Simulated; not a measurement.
Crystal: YCrO4.

```
CELL_PARAMETERS angstrom
-3.55600 3.55600 3.12550
3.55600 -3.55600 3.12550
3.55600 3.55600 -3.12550
ATOMIC_POSITIONS crystal
Y 0.75000 0.25000 0.50000
Y 0.00000 0.00000 0.00000
Cr 0.25000 0.75000 0.50000
Cr 0.50000 0.50000 0.00000
O 0.66800 0.85000 0.18200
O 0.60000 0.91800 0.68200
O 0.66800 0.48600 0.81800
O 0.23600 0.91800 0.31800
O 0.08200 0.76400 0.68200
O 0.15000 0.33200 0.81800
O 0.08200 0.40000 0.31800
O 0.51400 0.33200 0.18200
```

- Program: an electronic-structure code
- Task: relaxation of cell and atoms
- Functional: PBEsol
- Potentials or basis: built-in PAW
- Cutoff: 420 eV (not typed: the program's choice for these potentials)
- k mesh: 6 × 6 × 6
- Occupations: fermi-dirac, width 0.05 eV
- Spin: collinear spin, ferromagnetic start
- Starting moments: [0.0, 0.0, 3.0, 3.0, 0.0, 0.0, 0.0, 0.0, 0.0, 0.0, 0.0, 0.0] μB

At the start: volume 13.17 Å³/atom.

Problem. Where does the relaxation end?

Solution. It ends after 9 steps and the volume is 12.98 Å³/atom (-1.5 %); space group I4_1/amd (No. 141, to 0.05 Å); moment 2.00 μB per cell.

Step by step:
| step | energy change (eV) | largest force (eV/Å) | volume (Å³) |
| --- | --- | --- | --- |
| 1 | 0.0000 | 1.2981 | 158.09 |
| 2 | -0.1357 | 0.1624 | 151.83 |
| 3 | -0.1832 | 0.1436 | 155.31 |
| 4 | -0.1856 | 0.0383 | 155.75 |
| 5 | -0.1862 | 0.0238 | 155.77 |
| 6 | -0.1862 | 0.0001 | 155.80 |
| 7 | -0.1776 | 0.0002 | 155.80 |
| 8 | -0.1780 | 0.0003 | 155.71 |
| 9 | -0.1777 | 0.0003 | 155.71 |

Final structure:
```xyz
12
Lattice="-3.5443 3.5443 3.0987 3.5443 -3.5443 3.0987 3.5443 3.5443 -3.0987" Properties=species:S:1:pos:R:3 pbc="T T T"
Y     0.0000    3.5443    1.5494
Y     0.0000    0.0000    0.0000
Cr    3.5443    0.0000    1.5494
Cr    0.0000    0.0000    3.0987
O     1.2991    0.0000    4.1811
O     3.5443    1.2991    2.6318
O     2.2452    3.5443    1.0824
O     3.5443   -1.2991    2.6318
O     4.8434    0.0000    0.4670
O     3.5443    2.2452   -1.0824
O     2.2452    0.0000    0.4670
O     0.0000    1.2991    2.0163
```

Caveat: the plane-wave basis is chosen anew once the cell has moved, so the energies of steps on either side of that aren't comparable; the pressure holds a Pulay correction of +0.7 GPa for the finite cutoff; only a ferromagnetic start was run, and an antiferromagnetic order may lie lower in energy; the PAW data sets come from PBE, with cores solved anew for the run's functional, which leaves a small shift of forces and pressure.

The PBEsol cell relaxation behind this (12 atoms in its input) took 94 s of wall time on 4 threads of Intel Xeon Platinum 8375C (Ice Lake), with a peak memory of 0.96 GiB. Launch command: `dft run input.yaml --threads 4 --pin off --max-ram 11264MiB --backend cpu --events-out ev --progress --plain --runs-dir out`. The host was shared, and the program was a development build.
